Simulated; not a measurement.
AgCl: from pressures at one cell to lattice constants

```
CELL_PARAMETERS angstrom
0.00000 2.77266 2.77266
2.77266 0.00000 2.77266
2.77266 2.77266 0.00000
ATOMIC_POSITIONS crystal
Ag 0.00000 0.00000 0.00000
Cl 0.50000 0.50000 0.50000
```

Structure from Materials Project entry mp-22922 (possibly hypothetical), not relaxed further.

All-electron LAPW, scalar-relativistic.

Settings: a Γ-centred 9×9×9 k mesh, Fermi–Dirac smearing of 0.01 eV, basis error target 0.5 meV/atom, no spin polarisation.

With r²SCAN, a Birch–Murnaghan fit over five volumes gives V0 = 21.32 Å³/atom, B0 = 50.4 GPa and B0′ = 5.17. At the listed cell (21.32 Å³/atom) the functionals give these pressures:

```csv
functional,P (GPa)
r²SCAN,0.00
LDA,-5.55
PBEsol,-2.62
PBE,1.64
```

Question: Taking the stiffness at this cell, B = B0 + B0′P = 50.5 GPa, to hold for all functionals, estimate each one's zero-pressure volume for this shape.

Answer: Murnaghan's form from the cell, V0 = V (1 − B0′P/B)^(−1/B0′), gives PBEsol 20.36, PBE 22.09 Å³/atom, against 21.32 for r²SCAN; in length, PBEsol -1.5 %, PBE +1.2 % from r²SCAN. Each functional's own stiffness differs, by 20 to 30 % at times, and the shifts of volume are uncertain by as much. LDA lies too far from zero pressure for this estimate.

Question: A second PBEsol run at V/V(cell) = 0.96 gives -0.68 GPa. Use both PBEsol points to improve its estimate.

Answer: The mean modulus over that step is −ΔP/Δln V = 47 GPa. A Murnaghan curve with the same B0′ through both points has B0 = 56 GPa and V0 = 20.21 Å³/atom, which replaces the first estimate of 20.36.

Cost: 9 timed runs behind this (inputs of 2 atoms) needed 8.4 to 15 s of wall time each (median 10 s), on one thread of Intel Xeon Platinum 8259CL (Skylake/Cascade Lake), where recorded. Some hosts were shared, and the program was a development build.
